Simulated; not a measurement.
## SiO$_{2}$: moving O off its site

SiO$_{2}$, P6_422, a = 5.060 Å, c = 5.541 Å. This isn't the usual stable structure of the compound. The program: r2SCAN, PAW, 500 eV, Γ-centred 6×6×4 mesh on 9 atoms, Gaussian smearing 0.05 eV; no spin polarisation.

```xyz
9
Lattice="5.0597 0.0000 0.0000 -2.5298 4.3818 0.0000 0.0000 0.0000 5.5411" Properties=species:S:1:pos:R:3 pbc="T T T"
Si   -1.2649    2.1909    1.8470
Si    1.2649    2.1909    3.6941
Si    2.5298    0.0000    0.0000
O     0.9493    3.4693    4.6176
O     2.5298    2.5568    2.7705
O     3.4792    0.9125    0.9235
O     1.5805    0.9125    4.6176
O     0.0000    1.8250    2.7705
O    -0.9493    3.4693    0.9235
```

Atom 4 (O) moves by x along the unit vector (0.707, -0.707, 0.000), with its periodic images; all else is held. y is the free energy of the cell over the start, F the force along the path summed over the moved atoms.

| x (Å) | y (meV) | F (eV/Å) |
| --- | --- | --- |
| -0.2000 | ? | ? |
| -0.1333 | 379.9 | 5.89 |
| -0.0667 | 92.2 | 2.80 |
| 0.0000 | 0.0 | 0.00 |
| 0.0333 | 22.2 | -1.33 |
| 0.0667 | 88.2 | -2.62 |
| 0.1000 | 196.8 | -3.89 |
| 0.1333 | 347.4 | -5.15 |
| 0.1667 | 540.5 | -6.41 |
| 0.2000 | 774.8 | -7.66 |

Q: Fit y = c2 x² + c3 x³ + c4 x⁴ to the energies of the other rows, give the force constant, and predict energy and force of the missing row.

A: Least squares on the rows shown. y = 20243 x² − 6855.6 x³ + 12479 x⁴. The force constant is 2 c2 = 40.5 eV/Å² (for all images moving together, not for a lone atom). The force −dy/dx at the missing row is 9.32 eV/Å (computed 9.40). At x = -0.2000 the fit asked for gives 884.5 meV. The run gave 887.3 meV, so the fit is 2.8 meV too low, a small miss on the scale of the series. The form still works here, 20 % of the fitted range beyond its end.

Timing: 10 of the runs behind this (r2SCAN single point; inputs of 9 atoms) needed 4.7 to 37 s of wall time each (median 27 s), on 2 threads of Arm Neoverse V2 or Intel Xeon 6975P-C (Granite Rapids). Launch command: `dft run input.yaml --threads 2 --pin off --max-ram 5120MiB --backend cpu --events-out ev --progress --plain --runs-dir out`. The hosts were shared, so the times are rough. The program was a development build.
